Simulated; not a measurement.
Here is a calculation.

input.yaml

```yaml
crystal:
  lattice:
    - [1.654122, -2.341613, 0.0]
    - [1.654122, 2.341613, 0.0]
    - [0.0, 0.0, 4.162423]
  atoms:
    - { symbol: Ta, position: [0.5, 0.5, 0.5] }
    - { symbol: Ru, position: [0.0, 0.0, 0.0] }
hamiltonian:
  xc: blyp
  pseudopotentials: { kind: paw }
  dispersion: d3bj
kpoints:
  mp_grid: { grid: [10, 10, 7] }
scf:
  occupations: { method: fermi_dirac, width: 0.05 }
output:
  forces: true
  stress: true
  eigenvalues: true
relax:
  f_tol: 0.01
  max_steps: 40
  cell: { stress_tol: 0.05 }
```

Potentials or basis: built-in PAW.

Run with:

```bash
$ dft run input.yaml --threads 2 --pin off --max-ram 5632MiB --backend cpu --events-out ev --progress --plain --runs-dir out
```

(1) Predict the relaxed cell.

(2) Predict the relaxed volume.

(3) Estimate the band gap on the k mesh.

## Answers

(1) a = 3.011 Å, b = 3.011 Å, c = 3.430 Å, α = 90.00°, β = 90.00°, γ = 89.99°.

(2) 15.55 Å³/atom.

(3) none (metal or under the smearing width).

Caveat: pairwise dispersion overbinds metals, which lowers pressure and volume; the PAW data sets come from PBE, with cores solved anew for the run's functional, which leaves a small shift of forces and pressure.

The BLYP+D3(BJ) cell relaxation behind this (2 atoms in its input) took 45 s (wall time) on 2 threads of Arm Neoverse V1, with a peak memory of 0.37 GiB. The host was shared, and the program was a development build.
